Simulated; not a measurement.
# What is wrong with this input? (SnAu)

The input below was meant for crystalline SnAu, with r2SCAN, plane waves and PAW.

```yaml
crystal:
  lattice:
    - [4.3139984447, 0.0, 0.0]
    - [-2.1569992223, 3.736032245, 0.0]
    - [0.0, 0.0, 5.512]
  atoms:
    - { symbol: Sn, position: [0.3333333333, 0.6666666667, 0.25] }
    - { symbol: Sn, position: [0.6666666667, 0.3333333333, 0.75] }
    - { symbol: Au, position: [0.0, 0.0, 0.0] }
    - { symbol: Au, position: [0.0, 0.0, 0.5] }
basis:
  ecutwfc: 500
kpoints:
  mp_grid: { grid: [12, 12, 8] }
hamiltonian:
  xc: r2scan
  hubbard: { sites: [{ species: Fe, l: d, u_eff: 4.0 }] }
scf:
  occupations: { method: gaussian, width: 0.1 }
output:
  forces: true
  stress: true
  eigenvalues: true
```

Command:

```bash
dft run input.yaml --threads 1 --pin off --max-ram 2560MiB --backend cpu --events-out ev --progress --plain --runs-dir out
```

From the log:

```text
Error: inconsistent input (hamiltonian.hubbard.sites[].species, crystal.atoms): hamiltonian.hubbard: Fe is not a species of this cell
```

**Question.** Why did this happen?

**Answer.** The fault is a Hubbard U on a species that isn't in the cell. The entry names no atom of the cell. The cure is the entry removed.

The change to the input:

```diff
 hamiltonian:
-  hubbard: { sites: [{ species: Fe, l: d, u_eff: 4.0 }] }
```

Result of the mended run: a pressure of 3.44 GPa, no gap.

The mended run took 43 s on 1 thread of Intel(R) Xeon(R) Platinum 8259CL CPU @ 2.50GHz (Skylake/Cascade Lake), on a shared host, peak memory 0.79 GiB.